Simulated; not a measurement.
In2Hg5Te8 (I-4m2) from a database structure, relaxed with r2SCAN. The symmetry is I-4m2 (No. 119, tetragonal); conventional cell a = 9.148 Å, c = 12.789 Å, 35.68 Å³ an atom. In is surrounded by 4 Te at 2.81–2.85 Å; Hg is surrounded by 4 Te at 2.84 Å; Hg is surrounded by 4 Te at 2.78–2.94 Å; Te is surrounded by 2 Hg at 2.78 Å and 1 In at 2.81 Å; Te is surrounded by 3 Hg at 2.84–2.94 Å and 1 In at 2.85 Å.

```cif
data_structure
_symmetry_space_group_name_H-M 'I-4m2'
_symmetry_Int_Tables_number 119
_cell_length_a 9.1485
_cell_length_b 9.1485
_cell_length_c 12.7885
_cell_angle_alpha 90.000
_cell_angle_beta 90.000
_cell_angle_gamma 90.000
_cell_volume 1070.33
loop_
_atom_site_label
_atom_site_type_symbol
_atom_site_symmetry_multiplicity
_atom_site_Wyckoff_symbol
_atom_site_fract_x
_atom_site_fract_y
_atom_site_fract_z
_atom_site_occupancy
In1 In 4 e 0.00000 0.00000 0.24763 1
Hg1 Hg 2 d 0.50000 0.00000 0.25000 1
Hg2 Hg 8 g 0.27394 0.72606 0.50000 1
Te1 Te 8 i 0.00000 0.26990 0.14231 1
Te2 Te 8 i 0.00000 0.24925 0.61891 1
```

3 runs of a PAW code on this cell differ in the functional (and in the settings that go with it). Levels are in eV from each run's valence top; v1 is the last filled band, c1 the first empty one.

Run A, mean stress +1.3 GPa (compression positive):
```
point     v4     v3     v2     v1    c1    c2
    Γ  -0.49  -0.13  -0.03  -0.03  0.05  0.88
    X  -0.91  -0.79  -0.64  -0.56  1.85  2.16
    P  -0.91  -0.78  -0.74  -0.67  2.01  2.18
    N  -0.45  -0.39  -0.37  -0.33  1.12  1.38
```

Run B, mean stress 0.0 GPa (compression positive):
```
point     v4     v3     v2     v1    c1    c2
    Γ  -0.50  -0.12  -0.02  -0.02  0.38  1.15
    X  -0.93  -0.82  -0.67  -0.57  2.09  2.41
    P  -0.92  -0.81  -0.75  -0.69  2.26  2.43
    N  -0.45  -0.41  -0.39  -0.35  1.40  1.67
```

Run C, mean stress +0.1 GPa (compression positive):
```
point     v4     v3     v2     v1    c1    c2
    Γ  -0.54  -0.11  -0.01  -0.01  0.75  1.50
    X  -0.99  -0.85  -0.71  -0.61  2.56  2.91
    P  -0.95  -0.85  -0.78  -0.75  2.74  2.94
    N  -0.47  -0.43  -0.41  -0.37  1.81  2.08
```

Problem. Match the runs to PBE, r2SCAN, HSE06.

Solution. A is PBE, B is r2SCAN, C is HSE06. In order of the gap: PBE 0.05, r2SCAN 0.38, HSE06 0.75 eV.

The values are computed, spin-unpolarised, and not measurements.

Spin-orbit coupling is left out; in compounds of Pb, Bi, Tl or Hg it can lower a gap by up to about 1 eV, split its edges or invert the bands.

The stress of a hybrid is loosely converged in these runs.

Gaps or overlaps of about a tenth of an eV are at the limit of these meshes: between the points read a gap can be smaller or closed.

The meshes of the hybrids are coarse, so their gaps aren't converged to the digits shown.

Wall times with 15 atoms in the input: r2SCAN single point, 27 s; PBE band structure, 31 s; r2SCAN relaxation, 59 s; PBE relaxation, 81 s; HSE06 single point, 3 min. They ran on one NVIDIA H100 GPU, with 2 threads of AMD EPYC 7R13 (Zen 3). The times give a sense of scale, and aren't a controlled comparison. The hosts were shared, so the times are rough. The program was a development build.
